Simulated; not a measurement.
Debugging a band structure of BN, space group Pnma (the DFT code, driven from Python).

Input file `bn.vasp`:
```text
BN
1.0
   4.88008900    0.00000000    0.00000000
   0.00000000    2.59146400    0.00000000
   0.00000000    0.00000000    4.29204900
B N
4 4
Direct
   0.65958700    0.75000000    0.09290400
   0.84041300    0.25000000    0.59290400
   0.15958700    0.75000000    0.40709600
   0.34041300    0.25000000    0.90709600
   0.82113000    0.75000000    0.39351400
   0.17887000    0.25000000    0.60648600
   0.67887000    0.25000000    0.89351400
   0.32113000    0.75000000    0.10648600
```

Script `bands_bn.py`:
```python
# -*- coding: utf-8 -*-
"""Band structure of BN."""

from collections import Counter
import json

import dft as az
from ase.io import read
import numpy as np

atoms = read("bn.vasp", format="vasp")
xtal = az.Crystal.from_ase(atoms)

# vertices of the path, as fractions of the reciprocal vectors
path = [
    ("G", (0.0, 0.0, 0.0)),
    ("X", (0.5, 0.0, 0.0)),
    ("S", (0.5, 0.5, 0.0)),
    ("Y", (0.0, 0.5, 0.0)),
    ("G", (0.0, 0.0, 0.0)),
    ("Z", (0.0, 0.0, 0.5)),
    ("U", (0.5, 0.0, 0.5)),
    ("R", (0.5, 0.5, 0.5)),
]
job = (
    xtal.calculation()
    .functional("pbesol", dispersion="d3bjatm")
    .basis(19 * az.Ha)
    .kpoints(4, 8, 6, center="gamma")
    .occupations("fixed")
    .correlation("mp2")
    .band_structure([point for _, point in path], intervals=10)
    .scf(extra_bands=8)
    .density_of_states(energy_step=0.1, nscf_kmesh_spacing=0.2)
    .band_table()
)
done = job.run(events_out="events.ndjson")
report = done.report
with open("events.ndjson") as stream:
    kinds = Counter(json.loads(line)["event"] for line in stream)
print("events:", {kind: kinds[kind] for kind in ("scf_iter", "scf_done", "notice", "finished")})

n_atoms = len(report["lattice"]["sites"])
print("F =", round(report["free_energy_ev"], 4), "eV for", n_atoms, "atoms")
print("E(sigma -> 0) =", round(report["energy_sigma0_ev"], 4), "eV, TS =", round(report["entropy_ts_ev"], 5), "eV")
print("closed by", report["closed_by"], "after", report["n_iterations"], "iterations")

dos = done.density_of_states()
energy = np.asarray(dos.energies_ev) - dos.fermi_ev
top = min(levels[-1] for levels in report["eigenvalues_ev"]) - dos.fermi_ev  # the computed bands end here
total = np.asarray(dos.spin_summed_g_bin_mean_per_ev)
print("E - E_F (eV)   states/eV")
for e in np.arange(-6, min(4, top), 1.0):
    print(f"{e:8.1f} {np.interp(e, energy, total):12.3f}")

bands = done.band_structure()
fermi = bands.fermi_energy_ev
print(f"zero of the bands: {fermi:.3f} eV, the Fermi level found on the SCF mesh")
levels = bands.channels[0].eigenvalues_ev - fermi
filled = round(report["n_electrons"]) // 2
valence, conduction = levels[:, filled - 1], levels[:, filled]
print("k (fractions)              top valence  bottom conduction (eV)")
for k, lo, hi in zip(bands.kpoints_frac, valence, conduction):
    print(f"{k[0]:7.3f} {k[1]:7.3f} {k[2]:7.3f} {lo:12.3f} {hi:13.3f}")
print(f"on this path: least direct gap {np.min(conduction - valence):.3f} eV, least gap {conduction.min() - valence.max():.3f} eV")
```

```console
$ python bands_bn.py
Traceback (most recent call last):
  File "bands_bn.py", line 37, in <module>
    done = job.run(events_out="events.ndjson")
  ...
dft.RefusalError: invalid value for `correlation`: it needs basis.gaussian or hamiltonian.integrals
```
(Library frames cut from the traceback.)

Find the fault and give the corrected script.

The fault: a wavefunction method is asked of a plane-wave crystal. Mended:

```diff
--- before
+++ after
@@ -30,3 +30,2 @@
     .occupations("fixed")
-    .correlation("mp2")
     .band_structure([point for _, point in path], intervals=10)
```

After the fix:

```console
$ python bands_bn.py
events: {'scf_iter': 6, 'scf_done': 1, 'notice': 2, 'finished': 1}
F = -2134.4784 eV for 8 atoms
E(sigma -> 0) = -2134.4784 eV, TS = 0.0 eV
closed by deck_thresholds after 6 iterations
E - E_F (eV)   states/eV
    -6.0        2.243
    -5.0        3.083
    -4.0        3.043
    -3.0        3.027
    -2.0        3.081
    -1.0        2.814
     0.0        0.033
     1.0        0.000
     2.0        0.000
     3.0        0.000
zero of the bands: 8.845 eV, the Fermi level found on the SCF mesh
k (fractions)              top valence  bottom conduction (eV)
  0.000   0.000   0.000        0.000         6.469
  0.050   0.000   0.000       -0.008         6.442
  0.100   0.000   0.000       -0.031         6.365
  0.150   0.000   0.000       -0.067         6.248
  0.200   0.000   0.000       -0.113         6.113
  0.250   0.000   0.000       -0.190         5.983
  0.300   0.000   0.000       -0.272         5.878
  0.350   0.000   0.000       -0.369         5.813
  0.400   0.000   0.000       -0.479         5.794
  0.450   0.000   0.000       -0.601         5.822
  0.500   0.000   0.000       -0.736         5.894
  0.500   0.050   0.000       -0.878         5.974
  0.500   0.100   0.000       -1.154         6.117
  0.500   0.150   0.000       -1.329         6.176
  0.500   0.200   0.000       -1.465         6.151
  0.500   0.250   0.000       -1.588         6.122
  0.500   0.300   0.000       -1.723         6.148
  0.500   0.350   0.000       -1.900         6.260
  0.500   0.400   0.000       -2.137         6.473
  0.500   0.450   0.000       -2.438         6.792
  0.500   0.500   0.000       -2.791         7.213
  0.450   0.500   0.000       -2.619         7.168
  0.400   0.500   0.000       -2.471         7.088
  0.350   0.500   0.000       -2.351         6.966
  0.300   0.500   0.000       -2.263         6.810
  0.250   0.500   0.000       -2.205         6.638
  0.200   0.500   0.000       -2.173         6.469
  0.150   0.500   0.000       -2.161         6.320
  0.100   0.500   0.000       -2.161         6.205
  0.050   0.500   0.000       -2.164         6.132
  0.000   0.500   0.000       -2.166         6.107
  0.000   0.450   0.000       -1.807         6.020
  0.000   0.400   0.000       -1.398         6.163
  0.000   0.350   0.000       -0.998         6.529
  0.000   0.300   0.000       -0.648         7.082
  0.000   0.250   0.000       -0.378         7.232
  0.000   0.200   0.000       -0.204         7.134
  0.000   0.150   0.000       -0.127         7.019
  0.000   0.100   0.000       -0.132         6.830
  0.000   0.050   0.000       -0.128         6.586
  0.000   0.000   0.000        0.000         6.469
  0.000   0.000   0.050       -0.019         6.447
  0.000   0.000   0.100       -0.076         6.387
  0.000   0.000   0.150       -0.168         6.301
  0.000   0.000   0.200       -0.292         6.206
  0.000   0.000   0.250       -0.441         6.118
  0.000   0.000   0.300       -0.611         6.052
  0.000   0.000   0.350       -0.784         6.016
  0.000   0.000   0.400       -0.985         6.016
  0.000   0.000   0.450       -1.178         6.053
  0.000   0.000   0.500       -1.368         6.125
  0.050   0.000   0.500       -1.371         6.107
  0.100   0.000   0.500       -1.380         6.057
  0.150   0.000   0.500       -1.380         5.983
  0.200   0.000   0.500       -1.328         5.899
  0.250   0.000   0.500       -1.288         5.818
  0.300   0.000   0.500       -1.264         5.750
  0.350   0.000   0.500       -1.256         5.700
  0.400   0.000   0.500       -1.258         5.668
  0.450   0.000   0.500       -1.263         5.651
  0.500   0.000   0.500       -1.265         5.646
  0.500   0.050   0.500       -1.278         5.748
  0.500   0.100   0.500       -1.327         5.990
  0.500   0.150   0.500       -1.425         6.263
  0.500   0.200   0.500       -1.584         6.519
  0.500   0.250   0.500       -1.807         6.774
  0.500   0.300   0.500       -2.086         7.058
  0.500   0.350   0.500       -2.390         7.389
  0.500   0.400   0.500       -2.480         7.762
  0.500   0.450   0.500       -2.592         8.018
  0.500   0.500   0.500       -2.706         8.124
on this path: least direct gap 6.150 eV, least gap 5.646 eV
```

What to keep in mind:
- Absolute energies stand on the zero of these potentials, so only differences at equal settings mean something. A total without «per atom» is that of the cell as typed.
- Semilocal gaps usually lie well under measured ones.
- Under fixed occupations the level called the Fermi level is the highest filled one on the SCF mesh; off the mesh a filled band can lie a little above it.
- The crystal has a gap of about 5.63 eV on the mesh; bins of finite width blur the band edges.
- The structure comes from a database of computed cells and needn't be a stable or known phase.
- Levels are Kohn-Sham eigenvalues on this mesh.
- The density of states is complete only as far up as bands were computed.
- Run time: 17 s on 1 thread of Intel(R) Xeon(R) Processor @ 2.30GHz (shared host), peak memory 0.59 GiB.
